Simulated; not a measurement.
Does relaxation matter for the field gradients of BaGaBO₃F₂?

Start: a COD entry.

Space group P6_3/m (No. 176); a = 4.9070, c = 9.6200 Å, γ = 120.00°.

| site | Wyckoff | site symmetry | x | y | z |
| --- | --- | --- | --- | --- | --- |
| Ba | 2b | -3.. | 0.0000 | 0.0000 | 0.0000 |
| Ga | 2c | -6.. | 0.3333 | 0.6667 | 0.2500 |
| B | 2d | -6.. | 0.6667 | 0.3333 | 0.2500 |
| O | 6h | m.. | 0.3775 | 0.3114 | 0.2500 |
| F | 4f | 3.. | 0.3333 | 0.6667 | 0.0457 |

One atom of each set is listed.

Level of theory: DFT, PBE, plane waves and PAW, scalar-relativistic, 420 eV cutoff, Γ-centred 5×5×2 k-points, Fermi–Dirac smearing 0.02 eV.

The largest force at the start is 0.50 eV/Å. Relaxing the ions at fixed cell moves them by 0.025 Å at most (atom 7, O) and 0.017 Å rms. End positions:

Ba (0.0000, 0.0000, 0.0000)
Ga (0.3333, 0.6667, 0.2500)
B (0.6667, 0.3333, 0.2500)
O (0.3728, 0.3061, 0.2500)
F (0.3333, 0.6667, 0.0442)

| site | moved (Å) | first shell before | first shell after | V_zz before (10²¹ V/m²) | η before |
| --- | --- | --- | --- | --- | --- |
| Ba | 0.000 | 6 F at 2.87 Å, 6 O at 2.95 Å | 6 F at 2.86 Å, 6 O at 2.94 Å | -0.62 | 0.00 |
| Ga | 0.000 | 3 O at 1.86 Å, 2 F at 1.97 Å | 3 O at 1.87 Å, 2 F at 1.98 Å | 5.53 | 0.00 |
| B | 0.000 | 3 O at 1.37 Å | 3 O at 1.38 Å | 2.44 | 0.00 |
| O | 0.025 | 1 B at 1.37 Å, 1 Ga at 1.86 Å, angle 122° | 1 B at 1.38 Å, 1 Ga at 1.87 Å, angle 120° | 7.17 | 0.04 |
| F | 0.015 | 1 Ga at 1.97 Å | 1 Ga at 1.98 Å | 6.23 | 0.00 |

Problem. What are V_zz and η after the relaxation?

Solution. 

| site | V_zz after | η after | change of V_zz |
| --- | --- | --- | --- |
| Ba | -1.18 | 0.00 | -0.56 |
| Ga | 5.49 | 0.00 | -0.04 |
| B | 2.43 | 0.00 | -0.01 |
| O | 7.21 | 0.10 | +0.04 |
| F | 6.40 | 0.00 | +0.17 |

The largest change of V_zz is on Ba, from -0.62 to -1.18. In per cent, |V_zz| changes by +90 on Ba, -1 on Ga, -1 on B, +1 on O, +3 on F (all sites that start above 0.5).

Without spin–orbit coupling (the program notes it for Ba) the gradients can shift by some per cent, and by up to a factor of two, as the program warns.
Before: At this cell the principal stresses reach 5 GPa in size with PBE, which can matter for small gradients.

Of two timed runs behind this (inputs of 16 atoms), the shorter needed 15 s of wall time and the longer 37 s, on one thread of Arm Neoverse V2. Launch command: `dft run input.yaml --threads 1 --pin off --max-ram 2560MiB --backend cpu --events-out ev --progress --plain --runs-dir out`. The hosts were shared with other jobs. The program was a development build.
